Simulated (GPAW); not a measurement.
# Ag3SI in GPAW: convergence with k mesh

Crystal: Ag3SI.

```
CELL_PARAMETERS angstrom
4.89000 0.00000 0.00000
0.00000 4.89000 0.00000
0.00000 0.00000 4.89000
ATOMIC_POSITIONS crystal
I 0.00000 0.00000 0.00000
Ag 0.50000 0.00000 0.50000
Ag 0.00000 0.50000 0.50000
Ag 0.50000 0.50000 0.00000
S 0.50000 0.50000 0.50000
```

```yaml
Program: GPAW 26.7.0
Task: convergence study
Functional: PBE
Potentials_or_basis: GPAW PAW data sets (gpaw-data 1.2.1)
Cutoff: 600 eV
Basis: pw
k_mesh: 2 × 2 × 2
Occupations: fermi-dirac, width 0.05 eV
Spin: no spin polarisation
```

These are the settings of the first run; the series varies k mesh, with any setting tied to it.

Hardware: 1 thread of Arm Neoverse V2, on a shared host.

**Question.** The values tried are 2 × 2 × 2, 3 × 3 × 3, 4 × 4 × 4, 5 × 5 × 5, 6 × 6 × 6, 7 × 7 × 7, loosest first. From which on does the pressure stay within 0.1 GPa of the tightest run that finished?

**Answer.** From 4 × 4 × 4 on.

```
   k mesh  energy less the tightest run, at zero smearing (meV/atom)  pressure (GPa)  gap on the mesh (eV)  SCF cycles  CPU time (s)  peak memory (GiB)
2 × 2 × 2                                                      50.23            4.33                 0.761          10            15                0.2
3 × 3 × 3                                                      -3.94            3.31                 1.031          10            15                0.2
4 × 4 × 4                                                       0.19            3.46                 0.769          10            33               0.22
5 × 5 × 5                                                       0.00            3.45                 0.900          11            36               0.22
6 × 6 × 6                                                       0.02            3.45                 0.770          11            65               0.26
7 × 7 × 7                                                       0.00            3.45                 0.837          11            65               0.26
```

Against the tightest run, the energy stays within 1 meV/atom from 4 × 4 × 4 on. Not settled before the last step: the gap on the mesh (to 0.01 eV). Meshes of other sizes hit other points, so gaps and Fermi surfaces needn't settle smoothly. The tightest run that finished is the yardstick and may itself not be fully converged.

Caveat, for the tightest run too: spin-orbit coupling is left out, which moves the levels of the heavy elements; an odd mesh through Γ misses points on the zone boundary, where band edges often lie.
